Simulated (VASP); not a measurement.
Crystal: SrB6.

```
Sr B
1.0
     4.19000    0.00000    0.00000
     0.00000    4.19000    0.00000
     0.00000    0.00000    4.19000
Sr B
1 6
Direct
  0.00000 0.00000 0.00000
  0.50000 0.50000 0.20700
  0.50000 0.50000 0.79300
  0.20700 0.50000 0.50000
  0.79300 0.50000 0.50000
  0.50000 0.20700 0.50000
  0.50000 0.79300 0.50000
```

| Property | Result |
| --- | --- |
| Program | VASP 6.6.1 |
| Task | relaxation of cell and atoms |
| Functional | PBEsol |
| Potentials or basis | VASP PAW PBE potentials, release 64 (Sr_sv, B) |
| Cutoff | 600 eV |
| k mesh | 10 × 10 × 10 |
| Occupations | methfessel-paxton, width 0.1 eV |
| Spin | no spin polarisation |

At the start: pressure -0.1 GPa; volume 10.51 Å³/atom.

Q: How do energy, volume and symmetry change on relaxing?

A: Over 7 steps the energy falls by 7.5 meV/atom and the volume is 10.40 Å³/atom (-1.0 %); space group Pm-3m (No. 221, to 0.05 Å).

The path:
```
step  energy change (eV)  largest force (eV/Å)  pressure (GPa)  volume (Å³)
   1              0.0000                0.9741           -0.10        73.56
   2              0.1100                1.7807           -2.69        73.49
   3             -0.0492                0.0047           -1.45        73.53
   4             -0.0522                0.0143            0.34        72.65
   5             -0.0524                0.0121           -0.02        72.83
   6             -0.0524                0.0176            0.02        72.82
   7             -0.0524                0.0004            0.01        72.82
```

Final structure:
```
Sr B
1.0
     4.17598    0.00000    0.00000
     0.00000    4.17598    0.00000
     0.00000    0.00000    4.17598
Sr B
1 6
Direct
  0.00000 0.00000 0.00000
  0.50000 0.50000 0.20277
  0.50000 0.50000 0.79723
  0.20277 0.50000 0.50000
  0.79723 0.50000 0.50000
  0.50000 0.20277 0.50000
  0.50000 0.79723 0.50000
```

Caveat: the PAW data sets were made with another functional, which shifts forces and pressure a little.

Time and hardware: the PBEsol cell relaxation behind this (7 atoms in its input) took 57 s of wall time on 4 MPI ranks of Intel Xeon 6975P-C (Granite Rapids). Launch command: `mpirun -np 4 vasp_std > vasp.out`. The host was shared with other jobs, which can slow a run.
